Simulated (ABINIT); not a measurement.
Crystal: NdSb.

```xyz
2
Lattice="0.0000 3.1690 3.1690 3.1690 0.0000 3.1690 3.1690 3.1690 0.0000" Properties=species:S:1:pos:R:3 pbc="T T T"
Nd    0.0000    0.0000    0.0000
Sb    3.1690    3.1690    3.1690
```

```yaml
Program: ABINIT 10.8.3 (patched build)
Task: relaxation of cell and atoms
Functional: LDA
Potentials_or_basis: JTH PAW LDA v2.0
Cutoff: 544 eV
k_mesh: 5 × 5 × 5
Occupations: fermi-dirac, width 0.05 eV
Spin: collinear spin, ferromagnetic start
Starting_moments: "[3.0, 0.0] μB"
```

At the start: pressure -2.8 GPa; volume 31.82 Å³/atom.

Problem. How do energy, volume and symmetry change on relaxing?

Solution. Over 5 steps the energy falls by 30.0 meV/atom and the volume is 30.22 Å³/atom (-5.0 %); space group Fm-3m (No. 225, to 0.05 Å); moment 3.09 μB per cell.

The path:
```
step  energy change (eV)  largest force (eV/Å)  pressure (GPa)  volume (Å³)
   1              0.0000                0.0000           -2.79        63.65
   2             -0.0088                0.0000           -2.41        63.11
   3             -0.0592                0.0000            0.47        59.93
   4             -0.0600                0.0000            0.03        60.41
   5             -0.0600                0.0000            0.00        60.45
```

Final structure:
```
Nd Sb
1.0
     0.00000    3.11490    3.11490
     3.11490    0.00000    3.11490
     3.11490    3.11490    0.00000
Nd Sb
1 1
Direct
  0.00000 0.00000 0.00000
  0.50000 0.50000 0.50000
```

Caveat: the magnetic or orbital state may not be the lowest; without U or exact exchange the f levels are misplaced, which can close gaps and shift moments and volumes.

Cost: the LDA cell relaxation behind this (2 atoms in its input) took 1.7 min of wall time on 4 MPI ranks of Arm Neoverse V1. The command was `mpirun --bind-to none -np 4 abinit run.abi > log 2>&1`. The host was shared with other jobs.
